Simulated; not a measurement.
The system is VO2.

```
CELL_PARAMETERS angstrom
4.47875 0.00000 0.00000
0.00000 4.52951 0.00000
0.00000 0.00000 3.03751
ATOMIC_POSITIONS crystal
V 0.50000 0.50000 0.00000
V 0.00000 0.00000 0.50000
O 0.79027 0.19167 0.00000
O 0.20973 0.80833 0.00000
O 0.70973 0.69167 0.50000
O 0.29027 0.30833 0.50000
```

The cell is a database's computed one.

* Program: an electronic-structure code
* Task: relaxation of cell and atoms
* Functional: PBEsol
* Dispersion: D3(BJ)
* Potentials or basis: built-in PAW
* Cutoff: 420 eV (not typed: the program's choice for these potentials)
* k mesh: 6 × 6 × 9
* Occupations: fermi-dirac, width 0.05 eV
* Spin: collinear spin, ferromagnetic start
* Starting moments: [2.0, 2.0, 0.0, 0.0, 0.0, 0.0] μB

At the start: volume 10.27 Å³/atom.

Question: Where does the relaxation end?

Answer: It ends after 8 steps and the volume is 9.48 Å³/atom (-7.7 %); space group P4_2/mnm (No. 136, to 0.05 Å); moment 1.95 μB per cell.

Step by step:
| step | energy change (eV) | largest force (eV/Å) | volume (Å³) |
| --- | --- | --- | --- |
| 1 | 0.0000 | 0.3177 | 61.62 |
| 2 | -0.4497 | 0.4813 | 58.57 |
| 3 | -0.5595 | 0.0876 | 56.19 |
| 4 | -0.5719 | 0.0047 | 56.87 |
| 5 | -0.5717 | 0.0006 | 56.96 |
| 6 | -0.5595 | 0.0008 | 56.96 |
| 7 | -0.5602 | 0.0017 | 56.88 |
| 8 | -0.5598 | 0.0017 | 56.88 |

Final structure:
```xyz
6
Lattice="4.5150 0.0000 0.0000 0.0000 4.5162 0.0000 0.0000 0.0000 2.7894" Properties=species:S:1:pos:R:3 pbc="T T T"
V     2.2575    2.2581    0.0000
V     0.0000    0.0000    1.3947
O     3.6047    0.9095    0.0000
O     0.9103    3.6067    0.0000
O     3.1678    3.1676    1.3947
O     1.3472    1.3486    1.3947
```

Caveat: the plane-wave basis is chosen anew once the cell has moved, so the energies of steps on either side of that aren't comparable; the pressure holds a Pulay correction of +0.9 GPa for the finite cutoff; the PAW data sets come from PBE, with cores solved anew for the run's functional, which leaves a small shift of forces and pressure.

Run time: the PBEsol+D3(BJ) cell relaxation behind this (6 atoms in its input) took 55 s of wall time on 2 threads of Intel Xeon Platinum 8488C (Sapphire Rapids), with a peak memory of 0.6 GiB. Launch command: `dft run input.yaml --threads 2 --pin off --max-ram 5632MiB --backend cpu --events-out ev --progress --plain --runs-dir out`. The host was shared with other jobs. The program was a development build.
